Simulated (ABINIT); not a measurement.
Crystal: BaFeO3.

```
Ba Fe O
1.0
     4.02000    0.00000    0.00000
     0.00000    4.02000    0.00000
     0.00000    0.00000    4.02000
Ba Fe O
1 1 3
Direct
  0.00000 0.00000 0.00000
  0.50000 0.50000 0.50000
  0.50000 0.00000 0.50000
  0.00000 0.50000 0.50000
  0.50000 0.50000 0.00000
```

| Property | Result |
| --- | --- |
| Program | ABINIT 10.8.3 (patched build) |
| Task | single point |
| Functional | PBE |
| Potentials or basis | JTH PAW PBE v2.0 |
| Cutoff | 707 eV |
| k mesh | 7 × 7 × 7 |
| Occupations | fermi-dirac, width 0.05 eV |
| Spin | collinear spin, ferromagnetic start |
| Starting moments | [0.0, 3.0, 0.0, 0.0, 0.0] μB |

On this cell: pressure -5.3 GPa; largest force zero by symmetry; net moment 3.86 μB per cell; site moments Ba +0.01; Fe +3.18; O +0.16 μB; band gap on the k mesh none (metal or under the smearing width).

The same run follows on a disturbed copy (atoms moved at random, drawn with an rms of 0.05 Å):

```
Ba Fe O
1.0
     4.02000    0.00000    0.00000
     0.00000    4.02000    0.00000
     0.00000    0.00000    4.02000
Ba Fe O
1 1 3
Direct
  0.99813 0.01616 0.99075
  0.50052 0.50305 0.50818
  0.51552 0.99378 0.51546
  0.99902 0.49413 0.50012
  0.50506 0.51190 0.98674
```

Problem. What does the disturbed cell give?

Solution. The energy (extrapolated to zero smearing) moves by +10.8 meV/atom; pressure -4.5 GPa; largest force 0.649 eV/Å; net moment 3.86 μB per cell; site moments Ba +0.01; Fe +3.17; O +0.16 μB; band gap on the k mesh none (metal or under the smearing width).

Forces on the atoms (eV/Å):
```
Ba   0.145 -0.328  0.306
Fe   0.124  0.281  0.175
O   -0.373  0.164 -0.505
O    0.252  0.121 -0.186
O   -0.148 -0.238  0.209
```

Stress tensor (GPa, compression positive):
```
-4.87 -0.05  0.11
-0.05 -4.62 -0.39
 0.11 -0.39 -3.91
```

Caveats: this set's barium file shifts pressures by 1.5 GPa and gaps by 0.1 eV against other sets; a cell with one magnetic atom can't hold antiferromagnetic order, which such compounds often take; semilocal functionals often make such compounds metallic where correlation or magnetic order opens a gap, which also shifts bond lengths.

Run times: of two timed runs behind this (PBE single point; inputs of 5 atoms), the shorter took 3.9 min of wall time and the longer 9.5 min, on 1 to 4 threads or MPI ranks of Arm Neoverse V2. Launch command of the longer: `mpirun --bind-to none -np 4 abinit run.abi > log 2>&1`. The hosts were shared with other jobs, which can slow a run.
